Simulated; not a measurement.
Barrier of one jump, Li in BP

Computed with DFT PBE, scalar-relativistic, plane waves, PAW. Run with 420 eV cutoff, 2×2×2 k-mesh, shifted by half a step, Gaussian smearing of 0.02 eV, no spin polarisation.

Host crystal, relaxed:

```
B P
1.0
     0.00000    2.27410    2.27410
     2.27410    0.00000    2.27410
     2.27410    2.27410    0.00000
B P
1 1
Direct
  0.00000 0.00000 0.00000
  0.25000 0.25000 0.25000
```

In a supercell of 32 host sites with charge +1, interstitial Li hops to an equivalent place, moving 3.22 Å between the relaxed ends. Climbing-image nudged elastic band at fixed cell with images 0 (start) to 6 (end), the path measured over all atoms, converged to 0.05 eV/Å; the order of the saddle wasn't checked, and the small cell leaves errors of about a tenth of an eV.

Supercell rows in host cell vectors: 1 -3 1; 1 1 -3; 1 1 1. Li was set at (0.750, 0.750, 0.750) of the host cell.

At the relaxed start Li has 4 B at 2.02 Å, 6 P at 2.33 Å.

Task: What barrier does the band give, and what surrounds the atom at the top?

Result: 1.54 eV at image 2, where Li has 3 B at 1.98 Å, 3 P at 2.02 Å.

Cost: 1 run of about 6.2 core-minutes, on Intel Xeon 6975P-C (Granite Rapids) (shared hosts).